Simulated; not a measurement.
WO₃: field gradients at two levels of theory

Cell: a structure deposited in the COD, ions relaxed with PBE at fixed cell.

Space group P2_1/c (No. 14); a = 5.2610, b = 5.1280, c = 7.6500 Å, β = 92.05°.

| site | Wyckoff | site symmetry | x | y | z |
| --- | --- | --- | --- | --- | --- |
| W | 4e | 1 | 0.2550 | 0.2630 | 0.2863 |
| O5 | 4e | 1 | 0.9584 | 0.0443 | 0.2083 |
| O9 | 4e | 1 | 0.4494 | 0.9542 | 0.2084 |
| O13 | 4e | 1 | 0.2519 | 0.3343 | 0.0077 |

One atom of each set is listed.

First run. Method: Kohn–Sham DFT, PBE, plane waves and PAW, scalar-relativistic, 420 eV cutoff, Γ-centred 4×4×3 k-points, Fermi–Dirac smearing 0.02 eV.

```csv
site,V_zz (10²¹ V/m²),η
W,14.67,0.37
O5,3.84,0.42
O9,4.32,0.12
O13,2.56,0.18
```

Second run. The same atoms and settings, except that the gradients are read without the response of the frozen cores to their surroundings (frozen_core: stored), which the first run includes.

Q: What does the second run give?

A: 

```
site   V_zz     η  change of V_zz
   W  14.25  0.36           -0.42
  O5   4.01  0.41           +0.17
  O9   4.48  0.12           +0.16
 O13   2.67  0.18           +0.11
```

The largest change of V_zz is on W, from 14.67 to 14.25. In per cent, |V_zz| changes by -3 on W, +4 on O (all sites that start above 0.5).

At this cell the principal stresses reach 5 GPa in size with PBE, which can matter for small gradients. Without spin–orbit coupling the gradients at and beside W can be off by some per cent, at some sites by more.

Run times: of two timed runs behind this (inputs of 16 atoms), the shorter took 31 s of wall time and the longer 99 s, on one thread of Arm Neoverse V2. Launch command: `dft run input.yaml --threads 1 --pin off --max-ram 3072MiB --backend cpu --events-out ev --progress --plain --runs-dir out`. The hosts were shared, so the times are rough. The program was a development build.
